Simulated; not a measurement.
Crystal: GeSe.

```xyz
8
Lattice="10.7900 0.0000 0.0000 0.0000 3.8200 0.0000 0.0000 0.0000 4.3800" Properties=species:S:1:pos:R:3 pbc="T T T"
Se    1.5969    0.9550    2.2031
Se    6.9919    0.9550    4.3669
Se    3.7981    2.8650    0.0131
Se    9.1931    2.8650    2.1769
Ge    9.4844    0.9550    0.4643
Ge    4.0894    0.9550    1.7257
Ge    6.7006    2.8650    2.6543
Ge    1.3056    2.8650    3.9157
```

Base run:

- Program: an electronic-structure code
- Functional: BLYP
- Potentials or basis: built-in PAW
- Cutoff: 420 eV (not typed: the program's choice for these potentials)
- k mesh: 3 × 7 × 6
- Occupations: fermi-dirac, width 0.05 eV
- Spin: no spin polarisation

Its results: band gap on the k mesh 0.75 eV, indirect (least direct gap 0.84 eV); pressure 8.0 GPa; largest force 0.309 eV/Å.

Question: The run is repeated on the same cell with these changes: functional from BLYP to r2SCAN; cutoff from 420 eV (not typed: the program's choice for these potentials) to 500 eV (not typed: the program's choice for these potentials). What comes out?

Answer: Band gap on the k mesh 0.85 eV, indirect (least direct gap 0.94 eV); pressure 1.9 GPa; largest force 0.212 eV/Å.

r2SCAN gives the wider gap, since meta-GGAs in the generalised Kohn-Sham scheme recover part of the derivative discontinuity.

Caveats: the PAW data sets come from PBE, with cores solved anew for the run's functional, which leaves a small shift of forces and pressure.

Wall time of the runs with 8 atoms in the input: BLYP band structure, 18 s; r2SCAN band structure, 43 s. They ran on 4 threads of Intel Xeon at 2.7 GHz. Launch command: `dft run input.yaml --threads 4 --pin off --max-ram 11264MiB --backend cpu --events-out ev --progress --plain --runs-dir out`. The times give a sense of scale, and aren't a controlled comparison. The hosts were shared, and the program was a development build.
